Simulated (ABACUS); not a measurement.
# VRu (P4/mmm) in ABACUS: tuning mixing beta

Aim: find the choice of mixing beta that runs VRu fastest, at LDA. This setting moves, with any that are tied to it; all else stays.

Program: ABACUS 3.10.1. These are calculated values, not measurements. Logs are shortened: lines on timing, memory, paths and dates and some standing lists are left out, and cuts for length are marked.

## Step 1: The structure

Symmetry: P4/mmm, No. 123, tetragonal system. The conventional cell has a = 2.944 Å, b = 2.944 Å, c = 3.126 Å, α = 90.00°, β = 90.00°, γ = 90.00°. Ru (site symmetry 4/mmm) has 8 V at 2.60 Å and 4 Ru at 2.94 Å as nearest neighbours. V (site symmetry 4/mmm) is surrounded by 8 Ru at 2.60 Å and 4 V at 2.94 Å.

## Step 2: With mixing beta 0.1

Contents of INPUT:

```
INPUT_PARAMETERS
suffix              VRu
calculation         scf
basis_type          pw
pseudo_dir          ./
symmetry            1
dft_functional      pz
ecutwfc             89
pseudo_rcut         10
nspin               2
nbands              21
ks_solver           dav
smearing_method     gauss
smearing_sigma      0.00734986
scf_thr             1e-08
scf_nmax            60
mixing_type         broyden
mixing_beta         0.1
cal_force           1
cal_stress          1
kpar                4
```

Contents of STRU:

```
ATOMIC_SPECIES
Ru 101.0700 Ru.upf
V 50.9415 V.upf

LATTICE_CONSTANT
1.8897261246

LATTICE_VECTORS
2.9440000000 0.0000000000 0.0000000000
0.0000000000 2.9440000000 0.0000000000
0.0000000000 0.0000000000 3.1260000000

ATOMIC_POSITIONS
Direct

Ru
0.0
1
0.0000000000 0.0000000000 0.0000000000 1 1 1 mag 1

V
0.0
1
0.5000000000 0.5000000000 0.5000000000 1 1 1 mag 2
```

Contents of KPT:

```
K_POINTS
0
Gamma
7 7 7 0 0 0
```

Potentials or basis: PseudoDojo NC SR 0.4.1 LDA standard, plane waves.

Command:

```
$ OMP_NUM_THREADS=1 mpirun -np 4 abacus > log
```

running log:

```text
ABACUS v3.10.1

               Atomic-orbital Based Ab-initio Computation at UStc

 ------------------------------------------------------------------------------------

 READING GENERAL INFORMATION
                           global_out_dir = OUT.VRu/
                           global_in_card = INPUT
                               pseudo_dir = ./
                              orbital_dir =
                                    DSIZE = 4
                                    GSIZE = 1

 READING UNITCELL INFORMATION
                                    ntype = 2
                  lattice constant (Bohr) = 1.88973
              lattice constant (Angstrom) = 1

 READING ATOM TYPE 1
                               atom label = Ru
                      L=0, number of zeta = 1
                      L=1, number of zeta = 1
                      L=2, number of zeta = 1
             number of atom for this type = 1
               magnetization of element 1 = 1

 READING ATOM TYPE 2
                               atom label = V
                      L=0, number of zeta = 1
                      L=1, number of zeta = 1
                      L=2, number of zeta = 1
             number of atom for this type = 1
               magnetization of element 2 = 2

                        TOTAL ATOM NUMBER = 2
DIRECT COORDINATES
    atom                   x                   y                   z     mag                  vx                  vy                  vz
taud_Ru1            0.0000000000        0.0000000000        0.0000000000  1.0000        0.0000000000        0.0000000000        0.0000000000
taud_V1            0.5000000000        0.5000000000        0.5000000000  2.0000        0.0000000000        0.0000000000        0.0000000000

                          Volume (Bohr^3) = 182.836
                             Volume (A^3) = 27.0934

 Lattice vectors: (Cartesian coordinate: in unit of a_0)
               +2.944                  +0                  +0
                   +0              +2.944                  +0
                   +0                  +0              +3.126
 Reciprocal vectors: (Cartesian coordinate: in unit of 2 pi/a_0)
            +0.339674                  -0                  +0
                   -0           +0.339674                  -0
                   +0                  -0           +0.319898
 The esolver type has been set to : ksdft_pw

                PAO radial cut off (Bohr) = 10

 Read in pseudopotential file is Ru.upf
                     pseudopotential type = NC
          exchange-correlation functional = SLAPWNOGXNOGC
                 nonlocal core correction = 1
                        valence electrons = 16
                                     lmax = 2
                           number of zeta = 4
                     number of projectors = 6
                           L of projector = 0
                           L of projector = 0
                           L of projector = 1
                           L of projector = 1
                           L of projector = 2
[... 157 lines left out ...]
[... stars of the k points ...]
                             nks(nspin=2) = 20
                          nkstot(nspin=2) = 80

[... K-POINTS CARTESIAN COORDINATES: 20 rows ...]

[... K-POINTS DIRECT COORDINATES: 20 rows ...]

 SETUP PLANE WAVES FOR WAVE FUNCTIONS
     energy cutoff for wavefunc (unit:Ry) = 89
              fft grid for wave functions = [ 36, 36, 36 ]
                    number of plane waves = 3163
                         number of sticks = 249

 PARALLEL PW FOR WAVE FUNCTIONS
     PROC   COLUMNS(POT)             PW
        1            249           3163
 --------------- sum -------------------
        1            249           3163

 SETUP NONLOCAL PSEUDOPOTENTIALS IN PLANE WAVE BASIS
 Ru non-local projectors:
 projector 1 L=0
 projector 2 L=0
 projector 3 L=1
 projector 4 L=1
 projector 5 L=2
 projector 6 L=2
 V non-local projectors:
 projector 1 L=0
 projector 2 L=0
 projector 3 L=1
 projector 4 L=1
 projector 5 L=2
 projector 6 L=2
      TOTAL NUMBER OF NONLOCAL PROJECTORS = 36

 Init Non-Local PseudoPotential table :
 Init Non-Local-Pseudopotential done.

                                     npwx = 2629

 Make real space PAO into reciprocal space.
       max mesh points in Pseudopotential = 1001
     dq(describe PAO in reciprocal space) = 0.01
                                    max q = 1136

 number of pseudo atomic orbitals for Ru is 4
WARNING: norm of atomic wavefunction # 3 of atomic type Ru is 0.999996, renormalized
WARNING: norm of atomic wavefunction # 4 of atomic type Ru is 0.999748, renormalized

 number of pseudo atomic orbitals for V is 4
WARNING: norm of atomic wavefunction # 3 of atomic type V is 0.999996, renormalized
WARNING: norm of atomic wavefunction # 4 of atomic type V is 0.999787, renormalized

 -------------------------------------------
 SELF-CONSISTENT
 -------------------------------------------
                                 init_chg = atomic

 PW ALGORITHM --------------- ION=   1  ELEC=   1--------------------------------
          total magnetism (Bohr mag/cell) = 1.02653
       absolute magnetism (Bohr mag/cell) = 1.0438
                        nelec for spin up = 15.0133
                      nelec for spin down = 13.9867
[... 321 lines left out ...]
 Density error is 7.53441161757e-09
                          Error Threshold = 9.2636609826e-11
----------------------------------------------------------
     Energy           Rydberg                 eV
----------------------------------------------------------
 E_KohnSham     -349.7928898475      -4759.1764218119
 E_KS(sigma->0) -349.7922800443      -4759.1681250148
 E_Harris       -349.7929939960      -4759.1778388259
 E_band         -15.5181964250       -211.1358940628
 E_one_elec     -79.3839621451       -1080.0742149897
 E_Hartree      57.4435721942        781.5598953153
 E_xc           -56.6332855418       -770.5353798301
 E_Ewald        -271.2179947485      -3690.1101287132
 E_entropy(-TS) -0.0012196062        -0.0165935941
 E_descf        0.0000000000         0.0000000000
 E_exx          0.0000000000         0.0000000000
 E_Fermi        1.5033233626         20.4537636680
----------------------------------------------------------

 charge density convergence is achieved
 final etot is -4759.1764218 eV
 EFERMI = 20.453763668 eV

 STATE ENERGY(eV) AND OCCUPATIONS    NSPIN == 2
SPIN UP :
 1/10 kpoint (Cartesian) = 0.0000 0.0000 0.0000 (2629 pws)
       1       -52.5483     0.00291545
       2       -43.7461     0.00291545
       3       -22.6266     0.00291545
       4       -22.4939     0.00291545
       5       -22.4939     0.00291545
       6       -17.8438     0.00291545
[... 128 lines left out ...]
      20        26.5916        0.00000
      21        31.9838        0.00000

[... levels at 14 further k points ...]

------------------------------------------------------------------------------------------
 TOTAL-FORCE (eV/Angstrom)
------------------------------------------------------------------------------------------
                       Ru1         0.0000000000         0.0000000000         0.0000000000
                        V1         0.0000000000         0.0000000000         0.0000000000
------------------------------------------------------------------------------------------

----------------------------------------------------------------
 TOTAL-STRESS (KBAR)
----------------------------------------------------------------
      -110.5315609595         0.0000000000         0.0000000000
         0.0000000000      -110.5315609595         0.0000000000
         0.0000000000         0.0000000000      -185.0375443195
----------------------------------------------------------------
 TOTAL-PRESSURE: -135.366889 KBAR

 --------------------------------------------
 !FINAL_ETOT_IS -4759.1764218118723875 eV
 --------------------------------------------
```

Run time: 30 s. Hardware: 4 MPI ranks of Intel Xeon 6975P-C (Granite Rapids), shared host; peak memory 0.4 GiB.

Results:

```yaml
Free_energy: -4759.1764 eV
Pressure: -13.5 GPa
Band_gap_on_the_k_mesh: none (metal or under the smearing width)
Net_moment: 0.01 μB per cell
Absolute_moment: 0.01 μB per cell
```

## Step 3: With mixing beta 0.2

INPUT: that of step 2 with these lines changed.

```diff
@@ -17,3 +17,3 @@
 mixing_type         broyden
-mixing_beta         0.1
+mixing_beta         0.2
 cal_force           1
```

STRU is that of step 2.

KPT is that of step 2.

Potentials or basis: PseudoDojo NC SR 0.4.1 LDA standard, plane waves.

Command:

```
$ OMP_NUM_THREADS=1 mpirun -np 4 abacus > log
```

Wall time 26 s (4 MPI ranks of Intel Xeon 6975P-C (Granite Rapids), shared host); peak memory 0.4 GiB.

The run converged. Its results:

- Free energy: -4759.1764 eV
- Pressure: -13.5 GPa
- Band gap on the k mesh: none (metal or under the smearing width)
- Net moment: 0.01 μB per cell
- Absolute moment: 0.01 μB per cell

## Step 4: With mixing beta 0.4

INPUT: that of step 3 with these lines changed.

```diff
@@ -17,3 +17,3 @@
 mixing_type         broyden
-mixing_beta         0.2
+mixing_beta         0.4
 cal_force           1
```

STRU is that of step 3.

KPT is that of step 3.

Command:

```
$ OMP_NUM_THREADS=1 mpirun -np 4 abacus > log
```

Run time: 20 s. Hardware: 4 MPI ranks of Intel Xeon 6975P-C (Granite Rapids), shared host; peak memory 0.4 GiB.

Results (log left out):

```yaml
Free_energy: -4759.1764 eV
Pressure: -13.5 GPa
Band_gap_on_the_k_mesh: none (metal or under the smearing width)
Net_moment: 0.01 μB per cell
Absolute_moment: 0.01 μB per cell
```

## Step 5: With mixing beta 0.6

INPUT: that of step 4 with these lines changed.

```diff
@@ -17,3 +17,3 @@
 mixing_type         broyden
-mixing_beta         0.4
+mixing_beta         0.6
 cal_force           1
```

STRU is that of step 4.

KPT is that of step 4.

Command:

```
$ OMP_NUM_THREADS=1 mpirun -np 4 abacus > log
```

It took 18 s on 4 MPI ranks of Intel Xeon 6975P-C (Granite Rapids), shared host; peak memory 0.4 GiB.

It converged, with:

```yaml
Free_energy: -4759.1764 eV
Pressure: -13.5 GPa
Band_gap_on_the_k_mesh: none (metal or under the smearing width)
Net_moment: 0.01 μB per cell
Absolute_moment: 0.01 μB per cell
```

## Step 6: With mixing beta 0.8

INPUT: that of step 5 with these lines changed.

```diff
@@ -17,3 +17,3 @@
 mixing_type         broyden
-mixing_beta         0.6
+mixing_beta         0.8
 cal_force           1
```

STRU is that of step 5.

KPT is that of step 5.

Potentials or basis: PseudoDojo NC SR 0.4.1 LDA standard, plane waves.

Command:

```
$ OMP_NUM_THREADS=1 mpirun -np 4 abacus > log
```

It took 23 s on 4 MPI ranks of Intel Xeon 6975P-C (Granite Rapids), shared host; peak memory 0.4 GiB.

The run converged. Its results:

* Free energy: -4759.1764 eV
* Pressure: -13.5 GPa
* Band gap on the k mesh: none (metal or under the smearing width)
* Net moment: 0.00 μB per cell
* Absolute moment: 0.00 μB per cell

## Step 7: With mixing beta 1

INPUT: that of step 6 with these lines changed.

```diff
@@ -17,3 +17,3 @@
 mixing_type         broyden
-mixing_beta         0.8
+mixing_beta         1.0
 cal_force           1
```

STRU is that of step 6.

KPT is that of step 6.

Command:

```
$ OMP_NUM_THREADS=1 mpirun -np 4 abacus > log
```

It took 22 s on 4 MPI ranks of Intel Xeon 6975P-C (Granite Rapids), shared host; peak memory 0.4 GiB.

The run converged. Its results:

```
Free energy            : -4759.1764 eV
Pressure               : -13.5 GPa
Band gap on the k mesh : none (metal or under the smearing width)
Net moment             : 0.00 μB per cell
Absolute moment        : 0.00 μB per cell
```

## Step 8: The series at a glance

| mixing beta | energy less the last converged row (meV/atom) | SCF cycles | wall time (s) |
| --- | --- | --- | --- |
| 0.1 | 0.00 | 21 | 30 |
| 0.2 | 0.00 | 18 | 26 |
| 0.4 | 0.00 | 14 | 20 |
| 0.6 | 0.00 | 13 | 18 |
| 0.8 | 0.00 | 13 | 23 |
| 1 | 0.00 | 14 | 22 |

Fastest here: 0.6 (18 s), level within noise with 0.4, 1; slowest of those that converged: 0.1 (30 s). These are single runs, one after another on one machine, so differences under about a fifth mean little.
